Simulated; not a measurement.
Input, command and steps of a relaxation.

```yaml
crystal:
  lattice:
    - [2.0108004841, 1.1609362008, 7.29467]
    - [-2.0108004841, 1.1609362008, 7.29467]
    - [0.0, -2.3218724016, 7.29467]
  atoms:
    - { symbol: K, position: [0.0, 0.0, 0.0] }
    - { symbol: "Y", position: [0.5, 0.5, 0.5] }
    - { symbol: S, position: [0.23444, 0.23444, 0.23444] }
    - { symbol: S, position: [0.76556, 0.76556, 0.76556] }
basis:
  ecutwfc: 500
kpoints:
  mp_grid: { grid: [9, 9, 9] }
hamiltonian:
  xc: r2scan
scf:
  occupations: { method: gaussian, width: 0.02 }
output:
  forces: true
  stress: true
  eigenvalues: true
relax:
  adjacent_minimum: "off"
  f_tol: 0.005
  max_steps: 80
  cell: { stress_tol: 0.05 }
```

```bash
dft run input.yaml --threads 1 --pin off --max-ram 2560MiB --backend cpu --events-out ev --progress --plain --runs-dir out
```

Theory: DFT r2SCAN, scalar-relativistic, plane waves, PAW.

Of 5 frames 4 are shown, positions in Å and forces in eV/Å; the SCF threshold varies from step to step. Steps run on the plane waves of an earlier cell, with a Pulay correction in the pressure. The basis is chosen afresh for the last frame, the zero of the energies, and at times for earlier ones too; energy and pressure step there, also at an unchanged geometry.

```xyz
4
Lattice="2.0108 1.1609 7.2947 -2.0108 1.1609 7.2947 0.0000 -2.3219 7.2947" Properties=species:S:1:pos:R:3:forces:R:3 pbc="T T T" step=1 free_energy_over_end_meV_per_atom=0.77 pressure_GPa=0.74
K     0.0000    0.0000    0.0000    0.0000    0.0000    0.0000
Y     0.0000    0.0000   10.9420    0.0000    0.0000    0.0000
S     0.0000    0.0000    5.1305    0.0000    0.0000    0.0434
S     0.0000    0.0000   16.7535    0.0000    0.0000   -0.0434
4
Lattice="2.0262 1.1698 7.3154 -2.0262 1.1698 7.3154 0.0000 -2.3396 7.3154" Properties=species:S:1:pos:R:3:forces:R:3 pbc="T T T" step=2 free_energy_over_end_meV_per_atom=0.52 pressure_GPa=-0.44
K     0.0000    0.0000    0.0000    0.0000    0.0000    0.0000
Y     0.0000    0.0000   10.9732    0.0000    0.0000    0.0000
S     0.0000    0.0000    5.1515    0.0000    0.0000   -0.1070
S     0.0000    0.0000   16.7949    0.0000    0.0000    0.1070
4
Lattice="2.0237 1.1684 7.3072 -2.0237 1.1684 7.3072 0.0000 -2.3368 7.3072" Properties=species:S:1:pos:R:3:forces:R:3 pbc="T T T" step=3 free_energy_over_end_meV_per_atom=0.11 pressure_GPa=-0.01
K     0.0000    0.0000    0.0000    0.0000    0.0000    0.0000
Y     0.0000    0.0000   10.9608    0.0000    0.0000    0.0000
S     0.0000    0.0000    5.1321    0.0000    0.0000    0.0306
S     0.0000    0.0000   16.7894    0.0000    0.0000   -0.0306
4
Lattice="2.0205 1.1666 7.3180 -2.0205 1.1666 7.3180 0.0000 -2.3331 7.3180" Properties=species:S:1:pos:R:3:forces:R:3 pbc="T T T" step=5 free_energy_over_end_meV_per_atom=0.00 pressure_GPa=0.02
K     0.0000    0.0000    0.0000    0.0000    0.0000    0.0000
Y     0.0000    0.0000   10.9770    0.0000    0.0000    0.0000
S     0.0000    0.0000    5.1440    0.0000    0.0000   -0.0013
S     0.0000    0.0000   16.8101    0.0000    0.0000    0.0013
```

Run time: a run of the r2SCAN cell relaxation behind this (4 atoms in its input) took 2.2 min of wall time on one thread (processor not recorded). The program was a development build.
